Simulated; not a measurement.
# Nb2CS2: further runs on the relaxed cell

One table from this session's results is given with a row withheld; the runs are named, their logs left out.

Program: an electronic-structure code. Level of theory: DFT PBE+D3(BJ), scalar-relativistic, plane waves, PAW. These are calculated values, not measurements.

## Starting point

It takes space group R-3m (No. 166, trigonal). Conventional cell: a = 3.254 Å, b = 3.254 Å, c = 24.992 Å, α = 90.00°, β = 90.00°, γ = 120.00°. Nb (site symmetry 3m) is surrounded by 3 C at 2.22 Å and 3 S at 2.49 Å. Around C (site symmetry -3m) lie 6 Nb at 2.22 Å. S (site symmetry 3m) has 3 Nb at 2.49 Å as nearest neighbours.

Structure file:

```cif
data_structure
_symmetry_space_group_name_H-M 'R-3m:H'
_symmetry_Int_Tables_number 166
_cell_length_a 3.2536
_cell_length_b 3.2536
_cell_length_c 24.9918
_cell_angle_alpha 90.000
_cell_angle_beta 90.000
_cell_angle_gamma 120.000
_cell_volume 229.12
loop_
_atom_site_label
_atom_site_type_symbol
_atom_site_symmetry_multiplicity
_atom_site_Wyckoff_symbol
_atom_site_fract_x
_atom_site_fract_y
_atom_site_fract_z
_atom_site_occupancy
Nb1 Nb 6 c 0.66667 0.33333 0.71426 1
C1 C 3 a 0.00000 0.00000 0.00000 1
S1 S 6 c 0.33333 0.66667 0.88721 1
```

It is the result of an earlier relaxation at this level (volume 15.27 Å³/atom; gap on the mesh: none (metal)).

The first run:

input.yaml

```yaml
crystal:
  lattice:
    - [1.6103712062, 0.9297482494, 8.2464569452]
    - [-1.6103712062, 0.9297482494, 8.2464569452]
    - [0.0, -1.8594964987, 8.2464569452]
  atoms:
    - { symbol: Nb, position: [0.3809221818, 0.3809221818, 0.3809221818] }
    - { symbol: Nb, position: [0.6190778182, 0.6190778182, 0.6190778182] }
    - { symbol: C, position: [0.0, 0.0, 0.0] }
    - { symbol: S, position: [0.2205471942, 0.2205471942, 0.2205471942] }
    - { symbol: S, position: [0.7794528058, 0.7794528058, 0.7794528058] }
basis:
  ecutwfc: 420
kpoints:
  mp_grid: { grid: [12, 12, 12] }
hamiltonian:
  xc: pbe
  dispersion: d3bj
scf:
  occupations: { method: gaussian, width: 0.1 }
output:
  forces: true
  stress: true
  eigenvalues: true
relax:
  adjacent_minimum: "off"
  f_tol: 0.01
  max_steps: 30
  cell: { stress_tol: 0.1, fix: [volume] }
```

Steps of the session up to this table: Volume × 0.97; Point at V/V0 = 1.03; The cell scaled to 0.94 of its volume; The cell scaled to 1.06 of its volume; Point at V/V0 = 0.91; Volume × 1.10; The cell scaled to 0.88 of its volume.

One of the session's tables, all rows but one given; the rest of the session is left out.

It belongs to the step «Energy against volume». 

| volume (Å³/atom) | energy above the lowest point (meV/atom) | pressure (GPa) |
| --- | --- | --- |
| 13.442 | 73.1 | 15.59 |
| 13.900 | ? | ? |
| 14.358 | 14.4 | 5.69 |
| 14.816 | 3.1 | 2.37 |
| 15.275 | 0.0 | -0.02 |
| 15.733 | 2.4 | -1.53 |
| 16.191 | 8.2 | -2.36 |
| 16.802 | 18.2 | -2.73 |

Q: Estimate the row for volume (Å³/atom) = 13.900 from the others.

Worked estimate for «energy above the lowest point (meV/atom)». A straight line through the neighbours (13.442, 73.1) and (14.358, 14.4) gives 73.1 + (14.4 − 73.1) × (13.900 − 13.442) / (14.358 − 13.442) = 43.8; a parabola fitted to 3 rows on both sides gives 37.7.

As computed: energy above the lowest point (meV/atom): 36.7; pressure (GPa): 10.07. In «energy above the lowest point (meV/atom)» the line misses by +7.1 and the parabola by +1.0.

Wall-clock times with 5 atoms in the input, where recorded: PBE+D3(BJ) cell relaxation, 59 s on one thread of Intel Xeon Platinum 8488C (Sapphire Rapids); PBE+D3(BJ) fixed-volume relaxation (7 runs), 1.8 to 2.2 min each on one thread (processor not recorded). This isn't a like-for-like benchmark. Some hosts were shared, so the times are rough. The program was a development build.
